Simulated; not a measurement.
The system is Ni3Pt.

```
CELL_PARAMETERS angstrom
3.62457 0.00000 0.00000
0.00000 3.62457 0.00000
0.00000 0.00000 3.62457
ATOMIC_POSITIONS crystal
Pt 0.00000 0.00000 0.00000
Ni 0.50000 0.50000 0.00000
Ni 0.00000 0.50000 0.50000
Ni 0.50000 0.00000 0.50000
```

The cell comes from a database or a generator and needn't be the stable form of this composition.

Base run:

| Property | Result |
| --- | --- |
| Program | unnamed code |
| Functional | PBEsol |
| Potentials or basis | all-electron LAPW, scalar-relativistic |
| Cutoff | 285 eV |
| Density cutoff | 1138 eV |
| Basis error allowed | 0.002 eV/atom |
| k mesh | 7 × 7 × 7 |
| Occupations | fermi-dirac, width 0.05 eV |
| Spin | collinear spin, ferromagnetic start |
| Starting moments | [0.0, 1.0, 1.0, 1.0] μB |

Its results: pressure -5.0 GPa.

Question: After a change of settings the same cell gave: pressure -6.6 GPa. Which change was it?
A. functional from PBEsol to LDA
B. basis error allowed from 0.002 eV/atom to 0.001 eV/atom
C. spin from collinear spin, ferromagnetic start to no spin polarisation

Answer: C.

Not every run made on this cell is shown here.

Wall times with 4 atoms in the input: PBEsol single point (2 runs), 7.5 to 14 s each; LDA band structure, 21 s; PBEsol band structure, 21 s. They ran on 4 threads of various Arm Neoverse and Intel Xeon processors. The times give a sense of scale, and aren't a controlled comparison. The hosts were shared, so the times are rough. The program was a development build.
